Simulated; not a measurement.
## SrFe₂As₂

Method: PBE with spin–orbit coupling; two-component spinors; PAW, 420 eV, Γ-centred 8×8×8 mesh, 0.05 eV Gaussian smearing. The datasets are the program's generated set soft_2.

```xyz
5
Lattice="0.0000 2.7996 5.8226 2.7996 0.0000 5.8226 2.7996 2.7996 0.0000" Properties=species:S:1:pos:R:3 pbc="T T T"
Sr    0.0000    0.0000    0.0000
Fe    4.1994    4.1994    8.7340
Fe    1.3998    1.3998    2.9113
As    2.7996    2.7996    4.1094
As    2.7996    2.7996    7.5358
```

The chain of runs began from a cell as deposited in COD, expanded in volume. The relaxation changed the space group from Fmmm to I4/mmm (read at 0.02 Å), so the results may not describe the measured structure. The database's entry of this formula in the relaxed cell's space group, I4/mmm, not the entry of the start, has axes of 3.924 × 3.924 × 12.364 Å and 19.04 Å³/atom (2008), the relaxed one 3.959 × 3.959 × 11.645 Å and 18.26.

Magnetic state: non-magnetic, site spin moments none.

Task: Which orbitals carry the states at the Fermi level, and how many states are there?

Result: Within 0.1 eV of it: Fe 3d 80 %, As 4p 17 % (shares among the projected shells). The density of states at the Fermi level is about 2.9 states/eV per cell, averaged over 0.3 eV.

Density of states (tetrahedra, averaged over 0.3 eV; states/eV per cell of 5 atoms; energy in eV from the Fermi level; projections on Löwdin-orthogonalised atomic orbitals, summed over sites):

```tsv
E	total	Fe 3d	As 4p	Fe 4s	Sr 5s	As 4s
-5.80	0.0	0.0	0.0	0.0	0.0	0.0
-5.50	1.2	0.2	0.7	0.2	0.0	0.0
-5.20	4.1	0.6	2.6	0.5	0.2	0.1
-4.90	3.9	0.7	2.4	0.4	0.2	0.1
-4.60	1.9	0.3	1.2	0.2	0.0	0.1
-4.30	1.3	0.3	0.7	0.1	0.0	0.1
-4.00	2.2	0.6	1.4	0.1	0.1	0.0
-3.70	4.2	1.0	2.9	0.1	0.1	0.0
-3.40	8.2	3.3	4.6	0.1	0.1	0.0
-3.10	6.6	2.2	4.1	0.0	0.0	0.0
-2.80	4.2	1.8	2.1	0.0	0.0	0.0
-2.50	1.6	0.9	0.6	0.0	0.0	0.0
-2.20	1.9	1.6	0.2	0.0	0.0	0.0
-1.90	3.3	2.9	0.1	0.0	0.1	0.0
-1.60	3.8	3.4	0.1	0.0	0.0	0.0
-1.30	3.6	3.2	0.1	0.0	0.0	0.0
-1.00	6.0	5.2	0.2	0.1	0.0	0.0
-0.70	10.5	9.3	0.5	0.1	0.0	0.1
-0.40	8.3	7.5	0.4	0.0	0.0	0.1
-0.10	3.8	3.1	0.4	0.0	0.0	0.1
0.20	2.5	1.6	0.5	0.1	0.0	0.1
0.50	2.8	1.5	0.6	0.1	0.1	0.0
0.80	6.0	4.1	1.0	0.1	0.1	0.1
1.10	5.5	3.1	1.4	0.1	0.1	0.1
1.40	2.6	1.2	0.8	0.0	0.0	0.1
1.70	2.6	1.0	0.9	0.1	0.0	0.1
2.00	1.7	0.6	0.6	0.0	0.0	0.0
2.30	1.4	0.4	0.5	0.0	0.0	0.0
2.60	1.8	0.5	0.7	0.0	0.0	0.0
2.90	1.4	0.3	0.4	0.0	0.0	0.0
3.20	1.8	0.3	0.3	0.1	0.1	0.1
3.50	2.5	0.3	0.3	0.2	0.2	0.1
3.80	3.2	0.3	0.2	0.3	0.3	0.2
4.10	4.6	0.3	0.2	0.4	0.7	0.2
```

The starting moments died out; a magnetic state reached from other starts isn't excluded.

Timing: a run of the calculation behind this (5 atoms in its input, 3 SCF iterations) took 5.6 min (wall time) on 4 threads of Arm Neoverse V2, with a peak memory of 2.4 GiB. Command: `dft run input.yaml --threads 4 --pin off --max-ram 7168MiB --backend cpu --events-out ev --progress --plain --runs-dir out`. The host was shared with other jobs. The program was a development build.
